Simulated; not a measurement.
LaN:

```
CELL_PARAMETERS angstrom
4.45848 0.00000 0.00000
0.00000 4.45848 0.00000
0.00000 0.00000 3.75611
ATOMIC_POSITIONS crystal
La 0.00000 0.50000 0.73851
La 0.50000 0.00000 0.26149
N 0.00000 0.00000 0.00000
N 0.50000 0.50000 0.00000
```

The cell comes from a database or a generator and needn't be the stable form of this composition.

Base run:

```yaml
Program: an electronic-structure code
Functional: HSE06
Potentials_or_basis: built-in PAW
Cutoff: 420 eV
Density_cutoff: 1680 eV
k_mesh: 4 × 4 × 6
Occupations: fermi-dirac, width 0.05 eV
Spin: no spin polarisation
```

Its results: band gap on the k mesh 2.44 eV, indirect (least direct gap 2.78 eV); largest force 0.206 eV/Å.

The run is repeated on the same cell with these changes: functional from HSE06 to PBE0. What comes out?

Band gap on the k mesh 3.14 eV, indirect (least direct gap 3.48 eV); largest force 0.186 eV/Å.

Caveats: the magnetic or orbital state may not be the lowest; spin-orbit coupling is left out, which moves the levels of the heavy elements; the PAW data sets come from PBE, with cores solved anew for the run's functional, which leaves a small shift of forces and pressure.

Not every run made on this cell is shown here.

Wall-clock times with 4 atoms in the input: PBE0 band structure, 59 s; HSE06 band structure, 81 s. They ran on one NVIDIA H100 GPU, with 2 threads of AMD EPYC 7R13 (Zen 3). Each time covers all that its run computed. The hosts were shared, and the program was a development build.
